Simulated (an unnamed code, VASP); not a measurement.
# Two plane-wave programs on LiBr

Contents of INCAR:

```
ALGO = Fast
EDIFF = 1E-6
ENCUT = 520
GGA = PS
ISIF = 2
ISMEAR = 0
LASPH = T
LCHARG = F
LREAL = F
LWAVE = F
NBANDS = 18
NELM = 100
PREC = Accurate
SIGMA = 0.02
```

Contents of KPOINTS:

```
k-points
0
Gamma
  6 6 4
```

The input POSCAR:

```
LiBr
1.0
    4.0744610169      0.0000000000      0.0000000000
   -2.0372305085      3.5285867474      0.0000000000
    0.0000000000      0.0000000000      6.1859399951
Li Br
2 2
Direct
    0.6666666700      0.3333333300      0.8723931403
    0.3333333300      0.6666666700      0.3723931403
    0.6666666700      0.3333333300      0.5026048597
    0.3333333300      0.6666666700      1.0026048597
```

Input for the unnamed code:

```yaml
crystal:
  lattice:
    - [4.0744610169, 0.0, 0.0]
    - [-2.0372305085, 3.5285867474, 0.0]
    - [0.0, 0.0, 6.1859399951]
  atoms:
    - { symbol: Li, position: [0.66666667, 0.33333333, 0.8723931403] }
    - { symbol: Li, position: [0.33333333, 0.66666667, 0.3723931403] }
    - { symbol: Br, position: [0.66666667, 0.33333333, 0.5026048597] }
    - { symbol: Br, position: [0.33333333, 0.66666667, 1.0026048597] }
basis:
  ecutwfc: 420
kpoints:
  mp_grid: { grid: [6, 6, 4] }
hamiltonian:
  xc: pbesol
scf:
  occupations: { method: gaussian, width: 0.02 }
output:
  forces: true
  stress: true
  eigenvalues: true
  populations: true
```

Alike in both runs: task single point; functional PBEsol; k mesh 6 × 6 × 4; occupations gaussian, width 0.02 eV; no spin polarisation.

```csv
,VASP,unnamed code
version,VASP 6.6.1,unnamed code
potentials or method,"VASP PAW PBE potentials, release 64 (Li_sv, Br)","scalar-relativistic, plane waves, PAW"
plane-wave cutoff (eV),520,420
valence electrons in the cell,20,20
```

```tsv
	VASP	unnamed code	unnamed code less VASP
gap on the k mesh at the Fermi level (eV)	5.06	5.06	-0.001
least direct gap on the mesh (eV)	5.06	5.06	-0.001
rms of the force components (eV/Å)	0.322	0.314	-0.0079
```

Atom by atom the forces differ by 0.008 eV/Å (rms over components). With one functional, cell and mesh, what is left measures potentials, basis and numerics.

Caveats: the PAW data sets were made with another functional, which shifts forces and pressure a little (VASP). A k mesh can miss the band edges.

Cost of the runs:

- unnamed code: 5.6 s of wall time on 1 thread (processor not recorded), started by `dft run input.yaml --threads 1 --pin off --max-ram 1331MiB --backend cpu --events-out ev --progress --plain --runs-dir out`.

Each run was timed once on a shared host, so it is rough. A time includes anything else that the run computed. The unnamed code was a development build.
